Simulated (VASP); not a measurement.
# WS2 in VASP: settings compared

One slab, WS2, is run at these levels: rev-vdW-DF2, PBE+D3(BJ); tasks: relaxation of cell and atoms.

Program: VASP 6.6.1. These are calculated values, not measurements. Logs are shortened: lines on timing, memory, paths and dates and some standing lists are left out, and cuts for length are marked.

### Step 1. The structure

The cell holds a slab with vacuum, 6 atoms: a = 3.180 Å, b = 3.180 Å, c = 27.375 Å, α = 90.00°, β = 90.00°, γ = 120.00°.

### Step 2. Relaxation of cell and atoms, rev-vdW-DF2

File INCAR:

```
SYSTEM = WS2
  PREC = Accurate
  ENCUT = 600
  EDIFF = 1E-6
  ISMEAR = 0
  SIGMA = 0.03
  LREAL = .False.
  LASPH = .True.
  NELM = 80
  ALGO = Normal
  ISIF = 3
  LWAVE = .False.
  LCHARG = .False.
  GGA = MK
  LUSE_VDW = .True.
  AGGAC = 0.0
  PARAM1 = 0.1234
  PARAM2 = 0.711357
  ZAB_VDW = -1.8867
  IBRION = 2
  NSW = 90
  EDIFFG = -0.01
  LATTICE_CONSTRAINTS = .TRUE. .TRUE. .FALSE.
  KPAR = 2
```

File KPOINTS:

```
Automatic mesh
0
Gamma
  12 12 1
  0 0 0
```

File POSCAR:

```
WS2
1.0
    3.1800000000      0.0000000000      0.0000000000
   -1.5900000000      2.7539607800      0.0000000000
    0.0000000000      0.0000000000     27.3750000000
S W
4 2
Direct
    0.3333333300      0.6666666700      0.3287671200
    0.3333333300      0.6666666700      0.4429223700
    0.6666666700      0.3333333300      0.5570776300
    0.6666666700      0.3333333300      0.6712328800
    0.6666666700      0.3333333300      0.3858447500
    0.3333333300      0.6666666700      0.6141552500
```

Potentials or basis: VASP PAW PBE potentials, release 64 (S, W_sv).

Started as:

```sh
cat potpaw_PBE.64/S/POTCAR potpaw_PBE.64/W_sv/POTCAR > POTCAR
mpirun -np 2 vasp_std > vasp.out
```

OUTCAR:

```text
SYSTEM = WS2
   PREC = Accurate
   ENCUT = 600
   EDIFF = 1E-6
   ISMEAR = 0
   LREAL = .False.
   LASPH = .True.
   NELM = 80
   ISIF = 3
   GGA = MK
   IBRION = 2
   NSW = 90
   EDIFFG = -0.01

 ion  position               nearest neighbor table
   1  0.333  0.667  0.329-   5 2.41   5 2.41   5 2.41
   2  0.333  0.667  0.443-   5 2.41   5 2.41   5 2.41
   3  0.667  0.333  0.557-   6 2.41   6 2.41   6 2.41
   4  0.667  0.333  0.671-   6 2.41   6 2.41   6 2.41
   5  0.667  0.333  0.386-   2 2.41   2 2.41   2 2.41   1 2.41   1 2.41   1 2.41
   6  0.333  0.667  0.614-   3 2.41   3 2.41   3 2.41   4 2.41   4 2.41   4 2.41

  LATTYP: Found a hexagonal cell.
 ALAT       =     3.1800000000
 C/A-ratio  =     8.6084905660

  Lattice vectors:

 A1 = (   3.1800000000,   0.0000000000,   0.0000000000)
 A2 = (  -1.5900000000,   2.7539607800,   0.0000000000)
 A3 = (   0.0000000000,   0.0000000000,  27.3750000000)

Analysis of symmetry for initial positions (statically):
=====================================================================
 Subroutine PRICEL returns:
 Original cell was already a primitive cell.

 Routine SETGRP: Setting up the symmetry group for a
 hexagonal supercell.

 Subroutine GETGRP returns: Found 12 space group operations
 (whereof 12 operations were pure point group operations)
 out of a pool of 24 trial point group operations.

The static configuration has the point symmetry D_3d.

Analysis of symmetry for dynamics (positions and initial velocities):
=====================================================================
 Subroutine PRICEL returns:
 Original cell was already a primitive cell.

 Routine SETGRP: Setting up the symmetry group for a
 hexagonal supercell.

 Subroutine GETGRP returns: Found 12 space group operations
 (whereof 12 operations were pure point group operations)
 out of a pool of 24 trial point group operations.

The dynamic configuration has the point symmetry D_3d.

 Subroutine INISYM returns: Found 12 space group operations
 (whereof 12 operations are pure point group operations),
 and found     1 'primitive' translations

----------------------------------------------------------------------------------------

                                     Primitive cell

  volume of cell :     239.7392

  direct lattice vectors                    reciprocal lattice vectors
     3.180000000  0.000000000  0.000000000     0.314465409  0.181556689  0.000000000
    -1.590000000  2.753960780  0.000000000     0.000000000  0.363113377  0.000000000
     0.000000000  0.000000000 27.375000000     0.000000000  0.000000000  0.036529680

  length of vectors
     3.180000000  3.179999997 27.375000000     0.363113377  0.363113377  0.036529680

  position of ions in fractional coordinates (direct lattice)
     0.333333330  0.666666670  0.328767120
     0.333333330  0.666666670  0.442922370
     0.666666670  0.333333330  0.557077630
     0.666666670  0.333333330  0.671232880
     0.666666670  0.333333330  0.385844750
     0.333333330  0.666666670  0.614155250

  ion indices of the primitive-cell ions
   primitive index   ion index
                 1           1
                 2           2
                 3           3
                 4           4
                 5           5
                 6           6

----------------------------------------------------------------------------------------

 KPOINTS: Automatic mesh

Automatic generation of k-mesh.
 Grid dimensions read from file:
 generate k-points for:   12   12    1

 Generating k-lattice:

  Cartesian coordinates                     Fractional coordinates (reciprocal lattice)
     0.026205451  0.015129724  0.000000000     0.083333333  0.000000000  0.000000000
     0.000000000  0.030259448  0.000000000     0.000000000  0.083333333  0.000000000
     0.000000000  0.000000000  0.036529680     0.000000000  0.000000000  1.000000000

  Length of vectors
     0.030259448  0.030259448  0.036529680

  Shift w.r.t. Gamma in fractional coordinates (k-lattice)
     0.000000000  0.000000000  0.000000000

[... 38 lines left out ...]

 POSITION                                       TOTAL-FORCE (eV/Angst)
 -----------------------------------------------------------------------------------
     -0.00000      1.83597      9.00000        -0.000000     -0.000000     -0.206511
     -0.00000      1.83597     12.12500        -0.000000      0.000000      0.250441
      1.59000      0.91799     15.25000         0.000000     -0.000000     -0.250441
      1.59000      0.91799     18.37500         0.000000      0.000000      0.206511
      1.59000      0.91799     10.56250        -0.000000      0.000000     -0.019955
     -0.00000      1.83597     16.81250         0.000000     -0.000000      0.019955
 -----------------------------------------------------------------------------------
    total drift:                                0.000000     -0.000000     -0.000000
[... 116 lines left out ...]
 POSITION                                       TOTAL-FORCE (eV/Angst)
 -----------------------------------------------------------------------------------
     -0.00000      1.82643      8.98420        -0.000000      0.000000      0.016572
     -0.00000      1.82643     12.14194         0.000000      0.000000      0.048584
      1.58174      0.91322     15.23306        -0.000000      0.000000     -0.048584
      1.58174      0.91322     18.39080         0.000000     -0.000000     -0.016572
      1.58174      0.91322     10.56393         0.000000      0.000000     -0.052609
     -0.00000      1.82643     16.81107         0.000000      0.000000      0.052609
 -----------------------------------------------------------------------------------
    total drift:                               -0.000000      0.000000      0.000000

  FREE ENERGIE OF THE ION-ELECTRON SYSTEM (eV)
  ---------------------------------------------------
  free  energy   TOTEN  =       -36.8641067797 eV

  energy  without entropy=      -36.8641067797  energy(sigma->0) =      -36.86410678

Total vdW correction in eV:      6.5334666

--------------------------------------- Ionic step        5  -------------------------------------------

 number of electron      52.0000000 magnetization

 Free energy of the ion-electron system (eV)
  ---------------------------------------------------
  ext. energy  EPLUGINS =         0.00000000
  ---------------------------------------------------
  free energy    TOTEN  =       -36.86495184 eV

  energy without entropy =      -36.86495184  energy(sigma->0) =      -36.86495184

 E-fermi :   0.2598     XC(G=0):  -5.6281

 val. band max:        0.0861383392   @ k =   0.0000   0.0000   0.0000
 cond. band min:       1.5243992953   @ k =   0.1667   0.1667   0.0000
 fundamental gap:      1.4382609562
 Fermi energy:         0.2598260016

 k-point     1 :       0.0000    0.0000    0.0000
  band No.  band energies     occupation
      1     -74.2838      2.00000
      2     -74.2838      2.00000
      3     -38.5153      2.00000
      4     -38.5153      2.00000
      5     -38.3498      2.00000
      6     -38.3498      2.00000
[... 23 lines left out ...]
     30       2.6750      0.00000
     31       2.7563      0.00000
[... 623 lines left out ...]
 VOLUME and BASIS-vectors are now :
 -----------------------------------------------------------------------------
  energy-cutoff  :      600.00
  volume of cell :      238.15
      direct lattice vectors                 reciprocal lattice vectors
     3.169446710  0.000000000  0.000000000     0.315512483  0.182161217  0.000000000
    -1.584723355  2.744821363  0.000000000    -0.000000000  0.364322434  0.000000000
     0.000000000  0.000000000 27.375000000     0.000000000  0.000000000  0.036529680

 POSITION                                       TOTAL-FORCE (eV/Angst)
 -----------------------------------------------------------------------------------
     -0.00000      1.82988      8.98583         0.000000      0.000000      0.005137
     -0.00000      1.82988     12.14109         0.000000      0.000000      0.004851
      1.58472      0.91494     15.23391        -0.000000     -0.000000     -0.004851
      1.58472      0.91494     18.38917        -0.000000      0.000000     -0.005137
      1.58472      0.91494     10.56259         0.000000     -0.000000      0.003938
     -0.00000      1.82988     16.81241        -0.000000      0.000000     -0.003938
 -----------------------------------------------------------------------------------
    total drift:                               -0.000000      0.000000     -0.000000

  FREE ENERGIE OF THE ION-ELECTRON SYSTEM (eV)
  ---------------------------------------------------
  free  energy   TOTEN  =       -36.8649518402 eV

  energy  without entropy=      -36.8649518402  energy(sigma->0) =      -36.86495184

Total vdW correction in eV:      6.5481599

 reached required accuracy - stopping structural energy minimisation
```

Run time: 17 min. Hardware: 2 MPI ranks of Intel Xeon 6975P-C (Granite Rapids), shared host; peak memory 1.3 GiB.

Results:

```yaml
Free_energy: -36.8650 eV
Relaxed_volume: 39.69 Å³/atom
Relaxed_cell: a = 3.169 Å, b = 3.169 Å, c = 27.375 Å, α = 90.00°, β = 90.00°, γ = 120.00°
Space_group_after_relaxing_to_0.05_Å: P-3m1 (No. 164)
Energy_gained_by_relaxing: 1.2 meV/atom
Ionic_steps: 5
Largest_force_after_relaxing: 0.005 eV/Å
Band_gap_on_the_k_mesh: 1.44 eV, indirect (least direct gap 1.85 eV)
```

Forces on the atoms (eV/Å):
```
S    0.000  0.000  0.005
S    0.000  0.000  0.005
S    0.000  0.000 -0.005
S    0.000  0.000 -0.005
W    0.000  0.000  0.004
W    0.000  0.000 -0.004
```

Step by step:
```
step  energy change (eV)  largest force (eV/Å)  pressure (GPa)  volume (Å³)
   1              0.0000                0.2504            0.21       239.74
   2             -0.0063                0.0461           -0.14       239.17
   3             -0.0067                0.0578           -0.23       239.02
   4             -0.0066                0.0526            0.19       237.25
   5             -0.0074                0.0051           -0.03       238.15
```

Final structure:
```cif
data_structure
_symmetry_space_group_name_H-M 'P 1'
_symmetry_Int_Tables_number 1
_cell_length_a 3.1694
_cell_length_b 3.1694
_cell_length_c 27.3750
_cell_angle_alpha 90.000
_cell_angle_beta 90.000
_cell_angle_gamma 120.000
_cell_volume 238.15
loop_
_atom_site_label
_atom_site_type_symbol
_atom_site_fract_x
_atom_site_fract_y
_atom_site_fract_z
_atom_site_occupancy
S1 S 0.33333 0.66667 0.32825 1
S2 S 0.33333 0.66667 0.44351 1
S3 S 0.66667 0.33333 0.55649 1
S4 S 0.66667 0.33333 0.67175 1
W1 W 0.66667 0.33333 0.38585 1
W2 W 0.33333 0.66667 0.61415 1
```

Levels at points of the mesh, in eV from the valence-band top:
```
           k point  band 23  band 24  band 25  band 26  band 27  band 28  band 29  band 30
(0.00, 0.00, 0.00)    -1.88    -1.88    -0.64     0.00     2.57     2.57     2.59     2.59
(0.50, 0.00, 0.00)    -1.59    -1.50    -1.30    -1.23     2.54     2.56     2.90     3.04
```

Caveat: the PAW data sets were made with another functional, which shifts forces and pressure a little; spin-orbit coupling is left out, which moves the levels of the heavy elements.

### Step 3. Relaxation of cell and atoms, rev-vdW-DF2

This run uses another cell than the first one, of 39.69 Å³/atom, 0.993 times its volume.

Changes to INCAR since step 2:

```diff
@@ -3,3 +3,3 @@
   ENCUT = 600
-  EDIFF = 1E-6
+  EDIFF = 1E-7
   ISMEAR = 0
@@ -21,3 +21,3 @@
   NSW = 90
-  EDIFFG = -0.01
+  EDIFFG = -0.005
   LATTICE_CONSTRAINTS = .TRUE. .TRUE. .FALSE.
```

KPOINTS is that of step 2.

File POSCAR:

```
WS2                                     
1.0
    3.1694467101      0.0000000000      0.0000000000
   -1.5847233551      2.7448213629      0.0000000000
    0.0000000000      0.0000000000     27.3750000000
  S               W             
     4     2
Direct
     0.3333333300000021    0.6666666699999979    0.3282494524087426
     0.3333333300000021    0.6666666699999979    0.4435101244347217
     0.6666666699999979    0.3333333300000021    0.5564898755652784
     0.6666666699999979    0.3333333300000021    0.6717505475912574
     0.6666666699999979    0.3333333300000021    0.3858479599439311
     0.3333333300000021    0.6666666699999979    0.6141520400560688
```

Potentials or basis: VASP PAW PBE potentials, release 64 (S, W_sv).

Started as:

```sh
cat potpaw_PBE.64/S/POTCAR potpaw_PBE.64/W_sv/POTCAR > POTCAR
mpirun -np 2 vasp_std > vasp.out
```

Run time: 51 min. Hardware: 2 MPI ranks of Intel Xeon 6975P-C (Granite Rapids), shared host; peak memory 1.3 GiB.

The run converged. Its results:

| Property | Result |
| --- | --- |
| Free energy | -36.8651 eV |
| Relaxed volume | 39.70 Å³/atom |
| Relaxed cell | a = 3.170 Å, b = 3.170 Å, c = 27.375 Å, α = 90.00°, β = 90.00°, γ = 120.00° |
| Space group after relaxing (to 0.05 Å) | P-3m1 (No. 164) |
| Energy gained by relaxing | 0.0 meV/atom |
| Ionic steps | 18 |
| Largest force after relaxing | 0.004 eV/Å |
| Band gap on the k mesh | 1.42 eV, indirect (least direct gap 1.85 eV) |

Forces in eV/Å, atoms in the order of the input:
```
S    0.000  0.000 -0.001
S    0.000  0.000  0.004
S    0.000  0.000 -0.004
S    0.000  0.000  0.001
W    0.000  0.000 -0.003
W    0.000  0.000  0.003
```

The path:
| step | energy change (eV) | largest force (eV/Å) | pressure (GPa) | volume (Å³) |
| --- | --- | --- | --- | --- |
| 1 | 0.0000 | 0.0055 | -0.02 | 238.15 |
| 2 | 0.0000 | 0.0055 | -0.02 | 238.16 |
| 3 | 0.0000 | 0.0107 | -0.03 | 238.18 |
| 4 | 0.0000 | 0.0204 | -0.03 | 238.23 |
| 5 | 0.0000 | 0.0401 | -0.05 | 238.33 |
| 6 | -0.0001 | 0.0333 | -0.05 | 238.30 |
| 7 | -0.0001 | 0.0334 | -0.05 | 238.30 |
| 8 | -0.0001 | 0.0330 | -0.05 | 238.30 |
| 9 | -0.0001 | 0.0322 | -0.04 | 238.30 |
| 10 | -0.0001 | 0.0311 | -0.04 | 238.30 |
| 11 | -0.0001 | 0.0285 | -0.04 | 238.30 |
| 12 | -0.0001 | 0.0222 | -0.03 | 238.31 |
| 13 | -0.0002 | 0.0118 | -0.02 | 238.32 |
| 14 | -0.0002 | 0.0252 | 0.01 | 238.34 |
| 15 | -0.0002 | 0.0158 | 0.00 | 238.33 |
| 16 | -0.0002 | 0.0136 | 0.00 | 238.30 |
| 17 | -0.0002 | 0.0070 | 0.00 | 238.22 |
| 18 | -0.0002 | 0.0040 | 0.00 | 238.18 |

Final structure:
```
S W
1.0
     3.16963    0.00000    0.00000
    -1.58481    2.74498    0.00000
     0.00000    0.00000   27.37500
S W
4 2
Direct
  0.33333 0.66667 0.32884
  0.33333 0.66667 0.44406
  0.66667 0.33333 0.55594
  0.66667 0.33333 0.67116
  0.66667 0.33333 0.38642
  0.33333 0.66667 0.61358
```

Levels at points of the mesh, in eV from the valence-band top:
```
           k point  band 23  band 24  band 25  band 26  band 27  band 28  band 29  band 30
(0.00, 0.00, 0.00)    -1.90    -1.90    -0.66     0.00     2.55     2.55     2.57     2.57
(0.50, 0.00, 0.00)    -1.61    -1.52    -1.33    -1.25     2.52     2.54     2.88     3.02
```

Caveat: the PAW data sets were made with another functional, which shifts forces and pressure a little; spin-orbit coupling is left out, which moves the levels of the heavy elements.

### Step 4. Relaxation of cell and atoms, PBE+D3(BJ)

File INCAR:

```
SYSTEM = WS2
PREC     = Accurate       ! precision mode
ENCUT    = 600            ! plane-wave cutoff, eV
EDIFF    = 1E-6           ! SCF threshold, eV
ISMEAR   = 0              ! smearing method
SIGMA    = 0.03           ! smearing width, eV
LREAL    = .FALSE.        ! projectors in reciprocal space
LASPH    = .TRUE.         ! aspherical terms in the spheres
NELM     = 80             ! most SCF steps
ALGO     = Normal         ! electronic algorithm
ISIF     = 3              ! what is computed and relaxed
LWAVE    = .FALSE.        ! write WAVECAR
LCHARG   = .FALSE.        ! write CHGCAR
GGA      = PE             ! functional
IVDW     = 12             ! dispersion correction
IBRION   = 2              ! ionic algorithm
NSW      = 90             ! ionic steps
EDIFFG   = -0.01          ! ionic threshold
LATTICE_CONSTRAINTS= .TRUE. .TRUE. .FALSE.
KPAR     = 4
```

File KPOINTS:

```
Automatic mesh
0
G
  12 12 1
  0 0 0
```

File POSCAR:

```
WS2
1.0
    3.1800000000      0.0000000000      0.0000000000
   -1.5900000000      2.7539607800      0.0000000000
    0.0000000000      0.0000000000     27.3750000000
S W
4 2
Direct
    0.3333333300      0.6666666700      0.3287671200
    0.3333333300      0.6666666700      0.4429223700
    0.6666666700      0.3333333300      0.5570776300
    0.6666666700      0.3333333300      0.6712328800
    0.6666666700      0.3333333300      0.3858447500
    0.3333333300      0.6666666700      0.6141552500
```

Started as:

```sh
cat potpaw_PBE.64/S/POTCAR potpaw_PBE.64/W_sv/POTCAR > POTCAR
mpirun -np 4 vasp_std > vasp.out
```

It took 7.8 min on 4 MPI ranks of AMD EPYC 9R45 (Zen 5), shared host; peak memory 0.53 GiB.

The run converged. Its results:

| Item | Value |
| --- | --- |
| Free energy | -49.4827 eV |
| Relaxed volume | 39.39 Å³/atom |
| Relaxed cell | a = 3.158 Å, b = 3.158 Å, c = 27.375 Å, α = 90.00°, β = 90.00°, γ = 120.00° |
| Space group after relaxing (to 0.05 Å) | P-3m1 (No. 164) |
| Energy gained by relaxing | 3.2 meV/atom |
| Ionic steps | 23 |
| Largest force after relaxing | 0.008 eV/Å |
| Band gap on the k mesh | 1.37 eV, indirect (least direct gap 1.88 eV) |
| Dispersion energy per atom | -0.370 eV |

Forces on the atoms (eV/Å):
```
S    0.000  0.000 -0.008
S    0.000  0.000  0.002
S    0.000  0.000 -0.002
S    0.000  0.000  0.008
W    0.000  0.000  0.002
W    0.000  0.000 -0.002
```

Step by step:
```
step  energy change (eV)  largest force (eV/Å)  pressure (GPa)  volume (Å³)
   1              0.0000                0.1488           -0.46       239.74
   2             -0.0076                0.2613            0.62       235.15
   3             -0.0094                0.2270            0.29       236.52
   4             -0.0135                0.0260           -0.10       236.07
   5             -0.0135                0.0250           -0.10       236.07
   6             -0.0136                0.0283           -0.10       236.11
   7             -0.0140                0.0380           -0.13       236.24
   8             -0.0146                0.0570           -0.18       236.50
   9             -0.0152                0.0946           -0.30       237.01
  10             -0.0152                0.0939           -0.30       237.01
  11             -0.0153                0.0919           -0.30       237.01
  12             -0.0154                0.0875           -0.29       237.00
  13             -0.0157                0.0809           -0.27       236.99
  14             -0.0163                0.0672           -0.24       236.96
  15             -0.0172                0.0520           -0.17       236.90
  16             -0.0183                0.0560           -0.04       236.79
  17             -0.0175                0.1609            0.23       236.56
  18             -0.0185                0.0723            0.04       236.72
  19             -0.0188                0.0589            0.04       236.65
  20             -0.0192                0.0294            0.02       236.44
  21             -0.0192                0.0209            0.01       236.35
  22             -0.0192                0.0200            0.02       236.36
  23             -0.0192                0.0082            0.00       236.36
```

Final structure:
```
CELL_PARAMETERS angstrom
3.15754 0.00000 0.00000
-1.57877 2.73451 0.00000
0.00000 0.00000 27.37500
ATOMIC_POSITIONS crystal
S 0.33333 0.66667 0.33137
S 0.33333 0.66667 0.44645
S 0.66667 0.33333 0.55355
S 0.66667 0.33333 0.66863
W 0.66667 0.33333 0.38894
W 0.33333 0.66667 0.61106
```

Levels at points of the mesh, in eV from the valence-band top:
| k point | band 24 | band 25 | band 26 | band 27 | band 28 | band 29 |
| --- | --- | --- | --- | --- | --- | --- |
| (0.00, 0.00, 0.00) | -1.97 | -0.74 | 0.00 | 2.50 | 2.50 | 2.52 |
| (0.50, 0.00, 0.00) | -1.58 | -1.44 | -1.34 | 2.54 | 2.56 | 2.88 |

Caveat: spin-orbit coupling is left out, which moves the levels of the heavy elements. A hybrid or GW would open this gap; PBE tends to underestimate it.
